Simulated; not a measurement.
## What is wrong with this input? (NbP$_{2}$)

Someone meant to compute NbP$_{2}$ with PBE, plane waves and PAW and wrote this input.

```yaml
crystal:
  lattice:
    - [4.4440017392, -1.6518649596, 0.0]
    - [4.4440017392, 1.6518649596, 0.0]
    - [-3.6822424675, 0.0, 6.6228937678]
  atoms:
    - { symbol: Nb, position: [0.84014981, 0.84014981, 0.79883344] }
    - { symbol: Nb, position: [0.15985019, 0.15985019, 0.20116656] }
    - { symbol: P, position: [0.59729157, 0.59729157, 0.90151873] }
    - { symbol: P, position: [0.40270843, 0.40270843, 0.09848127] }
    - { symbol: P, position: [0.13267672, 0.13267672, 0.52639047] }
    - { symbol: P, position: [0.86732328, 0.86732328, 0.47360953] }
basis:
  ecutwfc: 420
kpoints:
  mp_grid: { grid: [12, 12, 6] }
hamiltonian:
  xc: pbe
  functional: pbe
scf:
  occupations: { method: gaussian, width: 0.1 }
output:
  forces: true
  stress: true
  eigenvalues: true
```

Command:

```bash
dft run input.yaml --threads 1 --pin off --max-ram 2560MiB --backend cpu --events-out ev --progress --plain --runs-dir out
```

Output, shortened:

```text
Error: YAML parse error: error: line 19 column 3: unknown field `functional`, expected one of xc, dispersion, noncollinear_xc, pseudopotentials, hubbard, deformation_potential_offset, integrals
  --> <input>:19:3
   |
17 | hamiltonian:
18 |   xc: pbe
19 |   functional: pbe
   |   ^ unknown field `functional`, expected one of xc, dispersion, noncollinear_xc, pseudopotentials, hubbard, deformation_potential_offset, integrals
20 | scf:
21 |   occupations: { method: gaussian, width: 0.1 }
   |
```

Question: Which fault does the input hold?
A. Plain mixing at a large step in a long cell
B. A functional's name that the program doesn't know
C. Lattice vectors in bohr read as angstrom
D. Fixed occupations on a metal
E. A key that the program doesn't know

Answer: E. The parser takes only the keys that it knows. The cure is the key removed, its setting being given under the right name.

The change to the input:

```diff
 hamiltonian:
-  functional: pbe
```

Result of the mended run: a pressure of -0.72 GPa, a largest force of 0.225 eV/Å, no gap.

Time of the mended run: 14 s on 1 thread of AMD EPYC 9R45 (Zen 5) (shared host), peak memory 0.74 GiB.